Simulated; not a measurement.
# Calculated with an electronic-structure code: TiPbO₃, relaxation

Launch command:

```bash
dft run input.yaml --threads 2 --pin off --max-ram 4096MiB --backend cpu --events-out ev --progress --plain --runs-dir out
```

The input file (plane waves):

```yaml
crystal:
  lattice:
    - [7.84539897, 0.0, 0.0]
    - [0.0, 3.92269949, 0.0]
    - [0.0, 0.0, 4.17483715]
  atoms:
    - { symbol: Pb, position: [0.0, 0.0, 0.0] }
    - { symbol: Pb, position: [0.5, 0.0, 0.0] }
    - { symbol: Ti, position: [0.25, 0.5, 0.539] }
    - { symbol: Ti, position: [0.75, 0.5, 0.539] }
    - { symbol: O, position: [0.25, 0.5, 0.114] }
    - { symbol: O, position: [0.75, 0.5, 0.114] }
    - { symbol: O, position: [0.25, 0.0, 0.617] }
    - { symbol: O, position: [0.75, 0.0, 0.617] }
    - { symbol: O, position: [0.0, 0.5, 0.617] }
    - { symbol: O, position: [0.5, 0.5, 0.617] }
kpoints:
  mp_grid: { grid: [3, 5, 4], shift: [0, 0, 0] }
magnetization:
  spin_polarized: true
scf:
  occupations: { method: fermi_dirac }
  lower_state_search: "off"
hamiltonian:
  pseudopotentials: { kind: paw }
  xc: r2scan
basis:
  ecutwfc: 500
  fft_grid_basis: typed
relax:
  max_steps: 40
  cell: { p_target: 0.0 }
  f_tol: 0.03
output:
  forces: true
  stress: true
  eigenvalues: true
  bader: false
  populations: true
  elf: true
  write_potential: true
  volumetric_format: npy
  dos:
    e_range: [-12, 8]
    de: 0.05
    projected: { site_lists: { O: [O], Pb: [Pb], Ti: [Ti] } }
checkpoint:
  read: saved_state
```

Origin of the cell: a database entry, scaled a little.

The smearing width isn't typed, so it takes its default of 0.1 eV.

The saved state is a converged single point of the same cell.

Output (shortened):

```
SCF iter   1: F=-32271.761959 eV  HF=-32271.728106 eV  Δρ=1.61e-3  dr2=1.57e-3  dr2_τ=1.94e-3  dr2_m=0.00e0  M=0.000 μB ∫|m|=0.000 μB
SCF iter   2: F=-32271.763633 eV  HF=-32271.758319 eV  Δρ=1.15e-3  dr2=5.05e-4  dr2_τ=3.35e-4  dr2_m=0.00e0  M=0.000 μB ∫|m|=0.000 μB
SCF iter   3: F=-32271.763804 eV  HF=-32271.762102 eV  Δρ=6.46e-4  dr2=1.63e-4  dr2_τ=1.03e-4  dr2_m=0.00e0  M=0.000 μB ∫|m|=0.000 μB
SCF iter   4: F=-32271.763886 eV  HF=-32271.763888 eV  Δρ=3.37e-5  dr2=4.43e-6  dr2_τ=1.85e-7  dr2_m=0.00e0  M=0.000 μB ∫|m|=0.000 μB
SCF iter   5: F=-32271.763890 eV  HF=-32271.763890 eV  Δρ=1.39e-5  dr2=6.97e-7  dr2_τ=3.17e-8  dr2_m=0.00e0  M=0.000 μB ∫|m|=0.000 μB
SCF iter   6: F=-32271.763890 eV  HF=-32271.763890 eV  Δρ=4.30e-6  dr2=1.01e-7  dr2_τ=1.91e-9  dr2_m=0.00e0  M=0.000 μB ∫|m|=0.000 μB
SCF iter   7: F=-32271.763890 eV  HF=-32271.763890 eV  Δρ=1.45e-6  dr2=1.02e-8  dr2_τ=2.09e-10  dr2_m=0.00e0  M=0.000 μB ∫|m|=0.000 μB
relax step   1: F+E_penalty+E_count = -32271.763890 eV  Δ(F+E_penalty+E_count) = +0.000e0 eV  max|allowed force component| = 1.735e-1 eV/Å  Δτ_max = 0.0000 Å  P = -2.149 GPa  Ω = 128.481 Å³ […]
relax step   2: F+E_penalty+E_count = -32271.780119 eV  Δ(F+E_penalty+E_count) = -1.623e-2 eV  max|allowed force component| = 2.338e-1 eV/Å  Δτ_max = 0.0218 Å  P = +0.232 GPa  Ω = 127.082 Å³ […]
relax step   3: F+E_penalty+E_count = -32271.786048 eV  Δ(F+E_penalty+E_count) = -5.929e-3 eV  max|allowed force component| = 1.602e-1 eV/Å  Δτ_max = 0.0077 Å  P = +0.270 GPa  Ω = 127.202 Å³ […]
relax step   4: F+E_penalty+E_count = -32271.804835 eV  Δ(F+E_penalty+E_count) = -1.879e-2 eV  max|allowed force component| = 9.499e-2 eV/Å  Δτ_max = 0.0349 Å  P = +0.405 GPa  Ω = 128.937 Å³ […]
relax step   5: F+E_penalty+E_count = -32271.816399 eV  Δ(F+E_penalty+E_count) = -1.156e-2 eV  max|allowed force component| = 1.072e-1 eV/Å  Δτ_max = 0.0417 Å  P = +0.455 GPa  Ω = 131.080 Å³ […]
relax step   6: F+E_penalty+E_count = -32271.817216 eV  Δ(F+E_penalty+E_count) = -8.172e-4 eV  max|allowed force component| = 1.039e-1 eV/Å  Δτ_max = 0.0360 Å  P = +0.137 GPa  Ω = 132.967 Å³ […]
relax step   7: F+E_penalty+E_count = -32271.818786 eV  Δ(F+E_penalty+E_count) = -1.570e-3 eV  max|allowed force component| = 1.011e-2 eV/Å  Δτ_max = 0.0134 Å  P = -0.003 GPa  Ω = 132.477 Å³ […]
relax step   8: F+E_penalty+E_count = -32271.818842 eV  Δ(F+E_penalty+E_count) = -5.673e-5 eV  max|allowed force component| = 1.939e-2 eV/Å  Δτ_max = 0.0024 Å  P = -0.031 GPa  Ω = 132.352 Å³ […]
relax step   9: F+E_penalty+E_count = -32271.818860 eV  Δ(F+E_penalty+E_count) = -1.742e-5 eV  max|allowed force component| = 3.021e-3 eV/Å  Δτ_max = 0.0007 Å  P = +0.020 GPa  Ω = 132.349 Å³ […]
relax step  10: F+E_penalty+E_count = -32271.821595 eV  Δ(F+E_penalty+E_count) = -2.735e-3 eV  max|allowed force component| = 1.847e-3 eV/Å  Δτ_max = 0.0000 Å  P = +0.031 GPa  Ω = 132.349 Å³  stress off target by 5.09e-2 GPa […]
relax step  11: F+E_penalty+E_count = -32271.821550 eV  Δ(F+E_penalty+E_count) = +4.496e-5 eV  max|allowed force component| = 3.881e-4 eV/Å  Δτ_max = 0.0020 Å  P = +0.005 GPa  Ω = 132.491 Å³ […]
relax step  12: F+E_penalty+E_count = -32271.821617 eV  Δ(F+E_penalty+E_count) = -6.709e-5 eV  max|allowed force component| = 4.139e-4 eV/Å  Δτ_max = 0.0000 Å  P = +0.004 GPa  Ω = 132.491 Å³  stress off target by 9.46e-3 GPa […]
SCF 12 converged in 5 iterations: F = -32271.821617 eV  dr2 = 7.43e-11
basis re-selected at this cell: Δ(F+E_penalty+E_count) = -6.709e-5 eV, ΔP = -0.000 GPa vs the last step (what re-selecting the basis moved, of the pressure what is left beyond the Pulay corre […]
SCF converged after 5 iterations
Magnetization: 0.0000 μB (44.0000 up, 44.0000 down)
Absolute magnetization: 0.0000 μB (∫|ρ↑−ρ↓|)
Spin contamination: 0.0000 ħ² per cell (⟨S²⟩ above its minimum at these occupations)
Per-site moments (μB) at R_I (Å): [(0.0, 1.021674), (0.0, 1.021674), (0.0, 0.718189), (0.0, 0.718189), (0.0, 0.718189), (0.0, 0.718189), (0.0, 0.814969), (0.0, 0.814969), (0.0, 0.814973), (0.0, 0.814973)]
Free energy (F): -32271.821617 eV
Harris-Foulkes:  -32271.821617 eV  (|F-HF|=2.91e-11)
Internal energy: -32271.821613 eV  (E = F + TS)
E sigma→0 (E₀):  -32271.821615 eV
Entropy (-TS):   -0.000004 eV (-0.000 meV/atom)
Fermi energy:    10.512301 eV
--- Per-component energies (eV) ---
  E_band       = -486.695174
  E_kinetic    = 2177.841613
  E_local      = -5708.232573  (includes V_loc(G=0)·N_el)
  E_nonlocal   = 991.698541
  E_hartree    = 2209.247606
  E_xc         = -1049.260395
  E_vxc        = -1198.101409  (∫ρ·V_xc dr)
  E_paw        = -23929.044049  (= ΣΔE_a)
  E_vpaw       = -1248.746067  (= ΣTr[D̂ρ^β])
  E_aug_tail   = 0.006390  (compensation charges beyond the density's cutoff)
  E_vtau       = 80.343288  (kinetic-family band-sum trace: ∫τ·v_τ [+ j·A + Jᵃ·Aᵃ] dr)
  E_ewald      = -6965.311191
  E_core_change = 1.232445  (= ΣΔE_core)
  E_smearing   = -0.000004  (= −TS)
  Σ components = -32271.821617   (vs F -32271.821617, Δ=0.00e0)
--- Forces (eV/Å), atoms counted from 1 ---
  atom   1  Pb    -0.000000     0.000000    -0.000055
  atom   2  Pb    -0.000000     0.000000    -0.000055
  atom   3  Ti    -0.000000     0.000000    -0.000384
  atom   4  Ti    -0.000000     0.000000    -0.000384
  atom   5  O     -0.000000     0.000000     0.000145
  atom   6  O     -0.000000     0.000000     0.000145
  atom   7  O      0.000000    -0.000000     0.000235
  atom   8  O      0.000000    -0.000000     0.000235
  atom   9  O      0.000000    -0.000000     0.000210
  atom  10  O      0.000000    -0.000000     0.000210
  max |Σ_I F_I| component: 3.03e-4 eV/Å
--- Stress (GPa, compression-positive) ---
        0.001296      -0.000000      -0.000000
       -0.000000       0.001418      -0.000000
       -0.000000      -0.000000       0.009457
  P = ⅓ Tr σ = 0.0041 GPa (0.041 kbar)
--- Relaxed structure (10 steps of the walk, 10 accepted, 2 SCFs on fresh bases) ---
  F+E_penalty+E_count = -32271.821617 eV   max|allowed force component| = 4.139e-4 eV/Å   (the final SCF, on the basis selected at the relaxed cell)
  cell:  # Å, volume = 132.4908 Å³
    - [7.683129, 0.0, 0.0]
    - [0.0, 3.841564, 0.0]
    - [0.0, 0.0, 4.488896]
  atoms:
    - { symbol: Pb, position: [0.0, 0.0, -0.025136] }
    - { symbol: Pb, position: [0.5, 0.0, -0.025136] }
    - { symbol: Ti, position: [0.25, 0.5, 0.523480] }
    - { symbol: Ti, position: [0.75, 0.5, 0.523480] }
    - { symbol: O, position: [0.25, 0.5, 0.135619] }
    - { symbol: O, position: [0.75, 0.5, 0.135619] }
    - { symbol: O, position: [0.25, 0.0, 0.626513] }
    - { symbol: O, position: [0.75, 0.0, 0.626513] }
    - { symbol: O, position: [0.0, 0.5, 0.626523] }
    - { symbol: O, position: [0.5, 0.5, 0.626523] }
--- Löwdin populations: 10 sites ---
  site symbol       q [e]    m [muB]
     0     Pb     13.0003     0.0000
     1     Pb     13.0003     0.0000
     2     Ti     10.6197     0.0000
     3     Ti     10.6197     0.0000
     4      O      6.6716     0.0000
     5      O      6.6716     0.0000
     6      O      6.7707     0.0000
     7      O      6.7707     0.0000
     8      O      6.7707     0.0000
     9      O      6.7707     0.0000
  spilling = 0.003796 (of n_electrons = 88.000000)
```

The starting structure.

Space group P4mm (No. 99); the run's cell has a = 7.845 Å, b = 3.923 Å, c = 4.175 Å, α = 90.00°, β = 90.00°, γ = 90.00°. Shortest distances: O–Ti 1.77 Å, O–Pb 2.53 Å, O–O 2.77 Å, Pb–Ti 3.38 Å.

The relaxed structure.

Space group P4mm (No. 99); the run's cell has a = 7.683 Å, b = 3.842 Å, c = 4.489 Å, α = 90.00°, β = 90.00°, γ = 90.00°. Shortest distances: O–Ti 1.74 Å, O–Pb 2.48 Å, O–O 2.72 Å, Pb–Ti 3.39 Å.

- Free energy lowered by: 5.8 meV/atom
- Volume change: 3.12 %
- Final pressure: 0.00 GPa
- Relaxation steps listed: 12
- Formation energy (elements under the same functional, gases as molecules, uncorrected): -2.547 eV/atom

Caveats: no spin-orbit coupling, though heavy elements are present; spin is on but no moment was typed; the relaxation held the start's symmetry, so the end may be a saddle point.

It ran for 4.7 min on 2 threads of Arm Neoverse V1, with other jobs on the host, peak memory 0.77 GiB, from a saved density.
